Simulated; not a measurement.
**Energy landscape near a CsBr structure**

Theory: DFT PBE, scalar-relativistic, plane waves, PAW.

Settings: cutoff 420 eV, Γ-centred mesh 6×6×6 on the computed 2-atom cell, Gaussian smearing of 0.02 eV; no spin polarisation.

Reference cell:

```yaml
crystal:
  lattice:
    - [4.28600, 0.00000, 0.00000]
    - [0.00000, 4.28600, 0.00000]
    - [0.00000, 0.00000, 4.28600]
  atoms:
    - { symbol: Cs, position: [0.00000, 0.00000, 0.00000] }
    - { symbol: Br, position: [0.50000, 0.50000, 0.50000] }
```

Each variant moves atoms of this cell by the vectors given, if any (Å), and then applies a symmetric strain (tensor components, Cartesian axes). The reference cell isn't relaxed at this level. Energies are per atom at zero smearing, counted from the lowest variant. Pressure is positive in compression.

1. strain (xx yy zz yz xz xy, %) 2.64 2.64 2.64 0.00 0.00 0.00
2. strain (xx yy zz yz xz xy, %) -3.21 -3.21 -3.21 -4.00 -4.00 4.00; moves: Cs1 (-0.144, -0.144, 0.144); Br2 (0.144, 0.144, -0.144)
3. strain (xx yy zz yz xz xy, %) -2.88 -2.88 -2.88 0.00 0.00 0.00
4. strain (xx yy zz yz xz xy, %) -3.20 -3.20 -3.20 -6.00 -6.00 -6.00; moves: Cs1 (-0.035, -0.035, -0.035); Br2 (0.035, 0.035, 0.035)
5. strain (xx yy zz yz xz xy, %) 4.60 4.60 4.60 0.00 0.00 0.00
6. strain (xx yy zz yz xz xy, %) -0.37 -0.37 -0.37 0.00 0.00 0.00
7. strain (xx yy zz yz xz xy, %) 5.10 2.31 -0.37 0.47 -3.00 -0.67; moves: Cs1 (0.090, 0.032, 0.030); Br2 (-0.090, -0.032, -0.030)
8. strain (xx yy zz yz xz xy, %) -3.18 -3.18 -3.18 -4.00 4.00 4.00
9. no strain; moves: Cs1 (0.044, 0.011, -0.003)

```csv
variant,ΔE (meV/atom),P (GPa),largest force (eV/Å),gap on mesh (eV),space group
1,0.0,-0.08,0.00,4.23,Pm-3m
2,?,?,?,?,?
3,?,?,?,?,?
4,217.0,6.03,0.64,4.29,R3m
5,?,?,?,?,?
6,12.0,1.25,0.00,4.57,Pm-3m
7,14.0,0.29,0.16,4.17,P1
8,107.1,4.19,0.00,4.61,R-3m
9,9.3,1.06,0.04,4.53,P1
```

Problem. Give the withheld rows.

Solution.
```json
{"variant": "2", "ΔE (meV/atom)": "143.2", "P (GPa)": "5.03", "largest force (eV/Å)": "0.53", "gap on mesh (eV)": "4.95", "space group": "R3m"}
{"variant": "3", "ΔE (meV/atom)": "48.3", "P (GPa)": "2.92", "largest force (eV/Å)": "0.00", "gap on mesh (eV)": "4.79", "space group": "Pm-3m"}
{"variant": "5", "ΔE (meV/atom)": "6.0", "P (GPa)": "-0.66", "largest force (eV/Å)": "0.00", "gap on mesh (eV)": "4.04", "space group": "Pm-3m"}
```

Spin-orbit coupling is left out, which matters for the bands of heavy elements.

Run times: 9 timed runs behind this (PBE single point; inputs of 2 atoms) needed 4.6 to 26 s of wall time each (median 7.7 s), on one thread (processor not recorded). Launch command: `dft run input.yaml --threads 1 --pin off --max-ram 1331MiB --backend cpu --events-out ev --progress --plain --runs-dir out`. The program was a development build.
